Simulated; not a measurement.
**Mechanical response of CdTe (P6_3mc)**

```yaml
crystal:
  lattice:
    - [4.58459, 0.00000, 0.00000]
    - [-2.29229, 3.97037, 0.00000]
    - [0.00000, 0.00000, 7.51848]
  atoms:
    - { symbol: Cd, position: [0.33333, 0.66667, 0.00028] }
    - { symbol: Cd, position: [0.66667, 0.33333, 0.50028] }
    - { symbol: Te, position: [0.33333, 0.66667, 0.37472] }
    - { symbol: Te, position: [0.66667, 0.33333, 0.87472] }
```

The conventional cell has a = 4.585 Å, b = 4.585 Å, c = 7.518 Å, α = 90.00°, β = 90.00°, γ = 120.00°. Cd (atom 1) has 4 Te at 2.81 to 2.82 Å as nearest neighbours. Around Te (atom 3) lie 4 Cd at 2.81 to 2.82 Å.

Computed, not measured; unless marked otherwise by PBEsol, all-electron LAPW, scalar-relativistic. k mesh 6×6×4, strains of ±0.008, fixed occupations, basis error target 1 meV/atom. The cell was relaxed by PAW under this functional. This phase needn't be the one found at ambient conditions.

The cell is hexagonal and carries a residual pressure of -0.03 GPa at this level. Each strain component that symmetry leaves independent is applied at ±0.008, the ions relax wherever a strain frees them, and the stress (tension positive, GPa) is read. Shears are engineering strains, γ = 2ε.

```csv
strain,size,σxx,σyy,σzz,σyz,σxz,σxy
xx,-0.008,-0.4733,-0.2604,-0.1819,0.0000,0.0000,0.0000
xx,+0.008,0.4930,0.2818,0.2584,0.0000,0.0000,0.0000
zz,-0.008,-0.2111,-0.2111,-0.5248,0.0000,0.0000,0.0000
zz,+0.008,0.2297,0.2297,0.5987,0.0000,0.0000,0.0000
yz,-0.008,0.0163,0.0179,0.0433,-0.0924,0.0000,0.0000
yz,+0.008,0.0163,0.0179,0.0433,0.0924,0.0000,0.0000
```

A central difference gives one constant, for example C11 ≈ (0.4930 − (-0.4733))/(0.016) = 60.4 GPa; the program then imposes the crystal's symmetry on the whole matrix.

(1) What are the independent elastic constants?

(2) Is the crystal stable against homogeneous strain?

(3) What moduli does a random aggregate of grains have?

(4) With the density of 5.824 g/cm³, how fast does sound travel, and what Debye temperature follows?

(5) How far do the constants move if PAW replaces LAPW in the same cell?

## Answers

(1) C11 = 60.4, C12 = 33.9, C13 = 27.5, C33 = 70.2, C44 = 11.5 GPa.

(2) The least eigenvalue of the 6×6 matrix is 11.5 GPa, so yes.

(3) Voigt and Reuss bounds: B from 41.0 to 41.0 and G from 13.4 to 14.1 GPa; their means are B = 41.0 and G = 13.8 GPa. Then E = 9BG/(3B + G) = 37.1 GPa, ν = (3B − 2G)/(6B + 2G) = 0.349 and B/G = 2.98, on the ductile side of Pugh's 1.75 (a rule of thumb, made for metals; it doesn't predict ductility here).

(4) 

```
direction  slow (m/s)  middle (m/s)  fast (m/s)
        x        1408          1509        3220
        y        1408          1509        3220
        z        1408          1408        3472
```

The mean of v⁻³ over directions and branches gives v_m = 1719 m/s and θ_D = (ħ/k_B) v_m (6π²n)^(1/3) = 158 K, n being atoms per volume. Young's modulus spans 33 to 54 GPa over directions, and the universal anisotropy index is 0.24.

(5) 

```tsv
constant	LAPW (GPa)	PAW (GPa)	difference
C11	60.4	60.3	-0.1
C12	33.9	33.9	0.0
C13	27.5	27.5	0.0
C33	70.2	70.1	-0.1
C44	11.5	11.5	0.0
```

Known limits: constants at zero field, no piezoelectric stiffening; the frozen-core PAW files of the compared runs were fitted under PBE, their cores solved anew for this functional.

Time and hardware: of two timed runs behind this (PBEsol elastic-constant; inputs of 4 atoms), the shorter took 85 s of wall time and the longer 7.9 min, on 2 threads of AMD EPYC 9R45 (Zen 5). Launch command: `dft run input.yaml --threads 2 --pin off --max-ram 5120MiB --backend cpu --events-out ev --progress --plain --runs-dir out`. The hosts were shared with other jobs. The program was a development build.
